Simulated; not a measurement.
# TiSi (Cmmm): a series of runs

The runs below take TiSi through single point, projected density of states, with PBEsol.

Program: an electronic-structure code. These are calculated values, not measurements. Logs are shortened: lines on timing, memory, paths and dates and some standing lists are left out, and cuts for length are marked.

### 1 Starting point

Symmetry: Cmmm, No. 65, orthorhombic system. Conventional cell: a = 3.632 Å, b = 4.235 Å, c = 3.804 Å, α = 90.00°, β = 90.00°, γ = 90.00°. Around Ti (site symmetry mmm) lie 8 Si at 2.63 to 2.85 Å and 4 Ti at 2.79 Å. Around Si (site symmetry mmm) lie 8 Ti at 2.63 to 2.85 Å and 4 Si at 2.79 Å.

The cell comes from a database or a generator and needn't be the stable form of this composition.

### 2 Single point, PBEsol, 14.62 Å³/atom

The input, input.yaml:

```yaml
crystal:
  lattice:
    - [1.85853048, -2.15394756, 0.0]
    - [1.77382552, 2.08130044, 0.0]
    - [0.0, 0.0, 3.803934]
  atoms:
    - { symbol: Ti, position: [0.5, 0.5, 0.0] }
    - { symbol: Si, position: [0.0, 0.0, 0.5] }
hamiltonian:
  xc: pbesol
  pseudopotentials: { kind: paw }
kpoints:
  mp_grid: { grid: [8, 8, 6] }
scf:
  occupations: { method: fermi_dirac, width: 0.05 }
output:
  forces: true
  stress: true
  eigenvalues: true
  write_density: true
  write_potential: true
  elf: true
  volumetric_format: npy
```

Potentials or basis: built-in PAW.

Run with:

```
dft run input.yaml --threads 2 --pin off --max-ram 5632MiB --backend cpu --events-out ev --progress --plain --runs-dir out
```

What it wrote:

```text
Warning: RAYON_NUM_THREADS=2 ignored (pool sized by the plan → 2); use --threads N
Engine: dft, aarch64-unknown-linux-gnu
Pseudopotentials: kind: paw
Pseudopotential: Ti, paw, valence charge 12, recommended cutoff 420 eV (normal), Ti.paw
Pseudopotential: Si, paw, valence charge 4, recommended cutoff 420 eV (normal), Si.paw
Functional definition: PBEsol
  exchange = pbesol_x
  correlation = pbesol_c
Crystal: 2 atoms, lattice volume = 29.248 Å³
Basis set: ecut = 420 eV, 571 PW (Γ), exchange–correlation on 40×40×54 points (8 copies of the dense FFT grid, shifted against one another)
Bands: 12, of which v1, the nominal top of the filled ones, is band 8 counted from 1 (7 counted from 0)
Symmetry: 4 space group operations
Space group: P2/m (ITA 10), of the structure as read, at distance tolerance 3.1e-5 Å
k-points: 136 of 384
Non-local potential: Ti, projectors of the file, l = 0: 3, l = 1: 2, l = 2: 3, l = 3: 1
Non-local potential: Si, projectors of the file, l = 0: 2, l = 1: 2, l = 2: 2
PAW form: soft (Blöchl's): semilocal exchange-correlation on the pseudo side does not see the compensation charge
PAW frozen core: Ti, regenerated for the run's functional, and the local potential with it (the file was generated under x = pbe(κ = 0.804, μ = 0.2195149727645171), c = pbe(β = 0.06672455060314922))
PAW frozen core: Si, regenerated for the run's functional, and the local potential with it (the file was generated under x = pbe(κ = 0.804, μ = 0.2195149727645171), c = pbe(β = 0.06672455060314922))
PAW one-centre angular grid: Ti, 590 points (default); XC on 64 Gauss nodes
PAW one-centre angular grid: Si, 110 points (default); XC on 64 Gauss nodes
Initial density: superposition of atomic densities (neutral atoms: chi_scale 0, normalization atom), corrected by the library's trained network
Initial wavefunctions: pseudopotential atomic-orbital guess
Functional: x = pbesol(κ = 0.804, μ = 0.12345679012345678), c = pbesol(β = 0.046)
SCF iter   1: F=—  HF=-3096.613581 eV  |F-HF|=—  |Δ(HF+E_count)|=         —  Δρ=7.17e-3  dr2=1.15e-2  ethr=1.77e-3  ⟨swp⟩=5.0  Hψ=8856  notcnv=0
preconditioner: auto → none  [metal: Δε(μ)=0.008 eV  Ē_g=6.218 eV  σ=0.050 eV  W_gap=0.04  n_scr=6 (ndim 8)  ℏωp=19.4 eV  f_vac=0.000  D(μ)=1.38/eV (n_scr^D=14)  sad-step TF]
SCF iter   2: F=—  HF=-3096.610879 eV  |F-HF|=—  |Δ(HF+E_count)|=   2.70e-3  Δρ=3.53e-3  dr2=2.98e-3  ethr=7.19e-5  ⟨swp⟩=2.0  Hψ=3214  notcnv=0
SCF iter   3: F=—  HF=-3096.610214 eV  |F-HF|=—  |Δ(HF+E_count)|=   6.64e-4  Δρ=2.43e-4  dr2=1.86e-5  ethr=1.86e-5  ⟨swp⟩=2.8  Hψ=3079  notcnv=0
SCF iter   4: F=—  HF=-3096.610164 eV  |F-HF|=—  |Δ(HF+E_count)|=   5.02e-5  Δρ=1.05e-4  dr2=5.95e-6  ethr=1.16e-7  ⟨swp⟩=2.2  Hψ=2303  notcnv=0
iter 5 did not close the SCF: its close was put off for the readings that it lacked (scf_convergence_deferred on its scf_iter line)
SCF iter   5: F=-3096.610162 eV  HF=-3096.610162 eV  |F-HF|=1.35e-8  |Δ(HF+E_count)|=   1.79e-6  Δρ=1.66e-5  dr2=3.29e-8  ethr=3.72e-8  ⟨swp⟩=2.0  Hψ=2144  notcnv=0
SCF iter   6: F=-3096.610162 eV  HF=-3096.610162 eV  |F-HF|=3.52e-9  |Δ(HF+E_count)|=   1.92e-8  Δρ=3.98e-6  dr2=5.13e-9  ethr=2.05e-10  ⟨swp⟩=4.7  Hψ=7961  notcnv=0
SCF 1 converged in 6 iterations: F = -3096.610162 eV  dr2 = 5.13e-9
SCF converged after 6 iterations
Free energy (F): -3096.610162 eV
Harris-Foulkes:  -3096.610162 eV  (|F-HF|=3.52e-9)
Internal energy: -3096.598866 eV  (E = F + TS)
E sigma→0 (E₀):  -3096.604514 eV
Entropy (-TS):   -0.011296 eV (-5.648 meV/atom)
Fermi energy:    13.275736 eV
--- Per-component energies (eV) ---
  E_band       = -128.819586
  E_kinetic    = 316.451872
  E_local      = -959.776007  (includes V_loc(G=0)·N_el)
  E_nonlocal   = 35.187889
  E_hartree    = 412.050106
  E_xc         = -153.513706
  E_vxc        = -171.163870  (∫ρ·V_xc dr)
  E_paw        = -1521.763567  (= ΣΔE_a)
  E_vpaw       = -173.617560  (= ΣTr[D̂ρ^β])
  E_aug_tail   = 0.000135  (compensation charges beyond the density's cutoff)
  E_ewald      = -1225.406533
  E_core_change = 0.170945  (= ΣΔE_core)
  E_smearing   = -0.011296  (= −TS)
  E_closure    = -0.000000  (closes the sum)
  Σ components = -3096.610162   (vs F -3096.610162, Δ=0.00e0)
--- Forces (eV/Å), atoms counted from 1 ---
  atom   1  Ti     0.00000000     0.00000000     0.00000000
  atom   2  Si     0.00000000     0.00000000     0.00000000
  max |Σ_I F_I| component: 0.00e0 eV/Å
--- Stress (GPa, compression-positive) ---
       -2.895446       2.430739       0.000000
        2.430738      -5.201232       0.000000
        0.000000       0.000000      -4.029074
  P = ⅓ Tr σ = -4.0419 GPa (-40.419 kbar)
--- Band table (eV; the first three rows and the last of 136) ---
  k-point 0: bands = ["-43.1806", "-19.6981", "-19.3015", "-19.1525", "1.5659", "10.8487", "11.6165", "12.1291", "14.8917", "15.6392", "16.1744", "18.0871"]
  k-point 1: bands = ["-43.1801", "-19.7091", "-19.3010", "-19.1521", "1.8253", "9.3644", "12.1986", "12.6658", "14.5246", "15.4566", "16.1937", "18.7964"]
  k-point 2: bands = ["-43.1792", "-19.7309", "-19.3001", "-19.1513", "2.4757", "7.6251", "12.3461", "13.5167", "14.0032", "15.1531", "16.2325", "20.1989"]
  k-point 135: bands = ["-43.0391", "-19.7637", "-19.6391", "-19.5882", "8.4306", "9.4504", "9.9206", "10.1822", "15.4069", "15.8463", "15.9300", "17.3320"]
```

Run time: 2.2 s. Hardware: 2 threads of Arm Neoverse V1, shared host; peak memory 0.34 GiB.

What came out:

| Property | Result |
| --- | --- |
| Free energy | -3096.6102 eV |
| Pressure | -4.0 GPa |
| Band gap on the k mesh | none (metal or under the smearing width) |

Caveat: the PAW data sets come from PBE, with cores solved anew for the run's functional, which leaves a small shift of forces and pressure.

### 3 Single point, PBEsol, 14.63 Å³/atom

Changes to input.yaml since step 2:

```diff
@@ -2,4 +2,4 @@
   lattice:
-    - [1.85853048, -2.15394756, 0.0]
-    - [1.77382552, 2.08130044, 0.0]
+    - [1.83735424, -2.13578578, 0.0]
+    - [1.79500176, 2.09946222, 0.0]
     - [0.0, 0.0, 3.803934]
@@ -19,5 +19 @@
   eigenvalues: true
-  write_density: true
-  write_potential: true
-  elf: true
-  volumetric_format: npy
```

Potentials or basis: built-in PAW.

Run with:

```
dft run input.yaml --threads 2 --pin off --max-ram 5632MiB --backend cpu --events-out ev --progress --plain --runs-dir out
```

Wall time 1.7 s (2 threads of Arm Neoverse V1, shared host); peak memory 0.33 GiB.

Results (log left out):

```
Free energy            : -3096.6164 eV
Pressure               : -4.1 GPa
Band gap on the k mesh : none (metal or under the smearing width)
```

Caveat: the PAW data sets come from PBE, with cores solved anew for the run's functional, which leaves a small shift of forces and pressure.

### 4 Projected density of states, PBEsol

The input, input.yaml:

```yaml
crystal:
  lattice:
    - [1.816178, -2.117624, 0.0]
    - [1.816178, 2.117624, 0.0]
    - [0.0, 0.0, 3.803934]
  atoms:
    - { symbol: Ti, position: [0.5, 0.5, 0.0] }
    - { symbol: Si, position: [0.0, 0.0, 0.5] }
hamiltonian:
  xc: pbesol
  pseudopotentials: { kind: paw }
kpoints:
  mp_grid: { grid: [10, 10, 7] }
scf:
  occupations: { method: fermi_dirac, width: 0.05 }
  n_extra_bands: 6
output:
  forces: true
  stress: true
  eigenvalues: true
  dos: { projected: true, de: 0.05, nscf_kmesh: { grid: [15, 15, 11] } }
  write_density: true
  write_potential: true
  elf: true
  volumetric_format: npy
```

Run with:

```
dft run input.yaml --threads 2 --pin off --max-ram 5632MiB --backend cpu --events-out ev --progress --plain --runs-dir out
```

Run time: 4.7 s. Hardware: 2 threads of Arm Neoverse V1, shared host; peak memory 0.39 GiB.

It converged, with:

- Free energy: -3096.6277 eV
- Pressure: -4.3 GPa
- Band gap on the k mesh: none (metal or under the smearing width)
- Density of states at the Fermi level: 0.99 states/eV per cell

Stress tensor (GPa, compression positive):
```
-4.74  0.00  0.00
 0.00 -4.36  0.00
 0.00  0.00 -3.83
```

Levels at points of the mesh, in eV from the Fermi level:
```csv
k point,band 5,band 6,band 7,band 8,band 9,band 10,band 11,band 12
"(0.00, 0.00, 0.00)",-11.66,-2.38,-1.61,-1.09,1.70,2.37,2.93,5.22
"(0.00, -0.50, 0.00)",-7.56,-6.28,-2.81,-0.80,1.68,2.37,4.30,4.82
"(-0.50, -0.50, 0.00)",-5.76,-3.69,-1.46,-1.24,-0.82,-0.27,2.89,3.20
```

States per cell in windows of 0.5 eV (zero at the Fermi level; states under -8 eV left out):
| from (eV) | total | Ti 3d | Si 3p | Si 3s | Ti 4s | Ti 3s | Ti 3p |
| --- | --- | --- | --- | --- | --- | --- | --- |
| -8.0 | 0.28 | 0.05 | 0.05 | 0.17 | 0.01 | 0.00 | 0.00 |
| -7.5 | 0.17 | 0.03 | 0.04 | 0.09 | 0.00 | 0.00 | 0.00 |
| -7.0 | 0.12 | 0.03 | 0.03 | 0.06 | 0.00 | 0.00 | 0.00 |
| -6.5 | 0.12 | 0.03 | 0.04 | 0.05 | 0.01 | 0.00 | 0.00 |
| -6.0 | 0.17 | 0.03 | 0.07 | 0.03 | 0.02 | 0.01 | 0.00 |
| -5.5 | 0.20 | 0.03 | 0.12 | 0.02 | 0.03 | 0.01 | 0.00 |
| -5.0 | 0.30 | 0.04 | 0.20 | 0.02 | 0.03 | 0.01 | 0.00 |
| -4.5 | 0.51 | 0.11 | 0.31 | 0.03 | 0.04 | 0.01 | 0.01 |
| -4.0 | 0.48 | 0.15 | 0.26 | 0.03 | 0.03 | 0.01 | 0.00 |
| -3.5 | 0.64 | 0.22 | 0.35 | 0.02 | 0.03 | 0.00 | 0.01 |
| -3.0 | 0.83 | 0.34 | 0.43 | 0.02 | 0.02 | 0.00 | 0.01 |
| -2.5 | 0.39 | 0.18 | 0.17 | 0.01 | 0.01 | 0.00 | 0.00 |
| -2.0 | 0.33 | 0.16 | 0.13 | 0.02 | 0.01 | 0.00 | 0.00 |
| -1.5 | 0.64 | 0.43 | 0.14 | 0.03 | 0.02 | 0.00 | 0.00 |
| -1.0 | 1.01 | 0.78 | 0.14 | 0.02 | 0.04 | 0.00 | 0.00 |
| -0.5 | 0.59 | 0.43 | 0.08 | 0.02 | 0.03 | 0.00 | 0.00 |
| 0.0 | 0.64 | 0.49 | 0.07 | 0.01 | 0.02 | 0.00 | 0.00 |
| 0.5 | 0.78 | 0.62 | 0.08 | 0.02 | 0.02 | 0.00 | 0.00 |
| 1.0 | 1.01 | 0.83 | 0.08 | 0.02 | 0.02 | 0.00 | 0.00 |
| 1.5 | 1.47 | 1.25 | 0.10 | 0.04 | 0.03 | 0.00 | 0.00 |
| 2.0 | 0.95 | 0.76 | 0.10 | 0.04 | 0.02 | 0.00 | 0.00 |
| 2.5 | 0.81 | 0.56 | 0.13 | 0.06 | 0.01 | 0.00 | 0.00 |
| 3.0 | 0.87 | 0.52 | 0.16 | 0.12 | 0.02 | 0.00 | 0.00 |
| 3.5 | 0.89 | 0.52 | 0.19 | 0.11 | 0.03 | 0.00 | 0.00 |
| 4.0 | 0.47 | 0.21 | 0.16 | 0.05 | 0.01 | 0.00 | 0.00 |
| 4.5 | 0.51 | 0.18 | 0.21 | 0.04 | 0.02 | 0.00 | 0.00 |
| 5.0 | 0.51 | 0.15 | 0.22 | 0.03 | 0.02 | 0.00 | 0.00 |
| 5.5 | 0.65 | 0.16 | 0.22 | 0.02 | 0.10 | 0.01 | 0.00 |
| 6.0 | 0.60 | 0.11 | 0.17 | 0.02 | 0.13 | 0.01 | 0.00 |
| 6.5 | 0.63 | 0.09 | 0.20 | 0.02 | 0.11 | 0.01 | 0.00 |
| 7.0 | 0.52 | 0.06 | 0.20 | 0.01 | 0.08 | 0.01 | 0.00 |
| 7.5 | 0.30 | 0.03 | 0.10 | 0.01 | 0.05 | 0.00 | 0.00 |

Caveat: the PAW data sets come from PBE, with cores solved anew for the run's functional, which leaves a small shift of forces and pressure.
